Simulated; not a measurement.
# ScAs (Fm-3m): charge-density difference against the sublattices, by script

Wanted for ScAs (Fm-3m): a charge-density difference against the sublattices.

Program: an electronic-structure code, driven from Python. Level of theory: DFT PBEsol, plane waves, PAW. These are calculated values, not measurements.

**1. The structure**

It takes space group Fm-3m (No. 225, cubic). The conventional cell has a = 5.464 Å, b = 5.464 Å, c = 5.464 Å, α = 90.00°, β = 90.00°, γ = 90.00°. Sc (site symmetry m-3m) is surrounded by 6 As at 2.73 Å. As (site symmetry m-3m) has 6 Sc at 2.73 Å as nearest neighbours.

No structure file is read: the coordinates are typed or built in the script.

**2. The code**

drho_scas.py

```python
# -*- coding: utf-8 -*-
"""Density difference of ScAs against its sublattices."""

import dft as az
import numpy as np

VECTORS = np.array([
    [0.0, 2.732, 2.732],
    [2.732, 0.0, 2.732],
    [2.732, 2.732, 0.0],
])
SITES = [
    ("Sc", (0.0, 0.0, 0.0)),
    ("As", (0.5, 0.5, 0.5)),
]


def build(cell):
    crystal = az.Crystal(lattice=az.Lattice.of(cell))
    for symbol, position in SITES:
        crystal = crystal.atom(symbol, position)
    return crystal

# same cell, cutoff and mesh for the crystal and its parts
def solve(crystal):
    return (
        crystal.calculation()
        .occupations("fermi_dirac", width=0.1)
        .functional("pbesol")
        .basis(460, grid_basis="typed")
        .kpoints(9, 9, 9)
        .density()
        .run(threads=1)
    )


whole = solve(build(VECTORS))
difference = whole.density().channels[0].density_e_per_ang3.copy()
binding = whole.report["free_energy_ev"]
for element in ["Sc", "As"]:
    part = az.Crystal(lattice=az.Lattice.of(VECTORS))
    for symbol, position in SITES:
        if symbol == element:
            part = part.atom(symbol, position)
    alone = solve(part)
    difference -= alone.density().channels[0].density_e_per_ang3
    binding -= alone.report["free_energy_ev"]
    print(f"{element} sublattice: {alone.report['n_electrons']:g} electrons, {alone.report['n_iterations']} iterations")

voxel = abs(np.linalg.det(VECTORS)) / difference.size
print(f"energy of the crystal less its unpolarised sublattices: {binding / len(SITES):.4f} eV/atom")
print(f"net charge of the difference {difference.sum() * voxel:.5f} e, charge rearranged {0.5 * np.abs(difference).sum() * voxel:.3f} e")
print(f"extremes {difference.min():.4f} and {difference.max():.4f} e/A^3")
for (symbol, position) in SITES:
    index = tuple(int(round(p * n)) % n for p, n in zip(position, difference.shape))
    print(f"  change of the pseudo-density at the grid point nearest {symbol}: {difference[index]:+.4f} e/A^3")
profile = difference.mean(axis=(0, 1))
print("planar mean along the third vector:", np.round(profile[:: max(len(profile) // 12, 1)], 4))
```

**3. The run**

On the command line:

```console
python drho_scas.py
```

Output:

```text
Sc sublattice: 11 electrons, 6 iterations
As sublattice: 15 electrons, 7 iterations
energy of the crystal less its unpolarised sublattices: -3.0243 eV/atom
net charge of the difference 0.00000 e, charge rearranged 0.531 e
extremes -0.0913 and 0.1034 e/A^3
  change of the pseudo-density at the grid point nearest Sc: -0.0369 e/A^3
  change of the pseudo-density at the grid point nearest As: +0.0345 e/A^3
planar mean along the third vector: [-0.0201 -0.0125 -0.0006  0.0062  0.0089  0.0066  0.0019 -0.0005 -0.0005
  0.0019  0.0066  0.0089  0.0062 -0.0006 -0.0125]
```

It took 2.7 s on 1 thread of Arm Neoverse V2, shared host; peak memory 0.38 GiB.

**4. The engine's runs**

The 3 runs, in the order started:

```csv
run,system,energy (eV/atom),volume (Å³/atom),SCF cycles,CPU time (s)
1,ScAs (2 atoms),-3463.6145,20.39,6,0.95
2,Sc (1 atom),-2110.4337,40.78,6,0.51
3,As (1 atom),-4810.7468,40.78,7,0.69
```

Energies are free energies F = E - TS of the smeared occupations. Totals carry meaning only in balanced differences at one level of theory.

**5. Summary of results**

```
                    quantity            value
crystal less its sublattices  -3.0243 eV/atom
               runs compared                3
```

All 3 runs converged (6 to 7 cycles). No spin polarisation was allowed. The mesh is modest for a metal, so energies can be off by several to tens of meV an atom and pressures by half a GPa or more; differences at equal mesh fare better. Densities and potentials on the grid are those of the valence electrons, and inside the cores they hang on the potentials used. Charge moved counts every rearrangement, bonding and polarisation too, and is no transfer between atoms; the bare sublattices are artificial references.
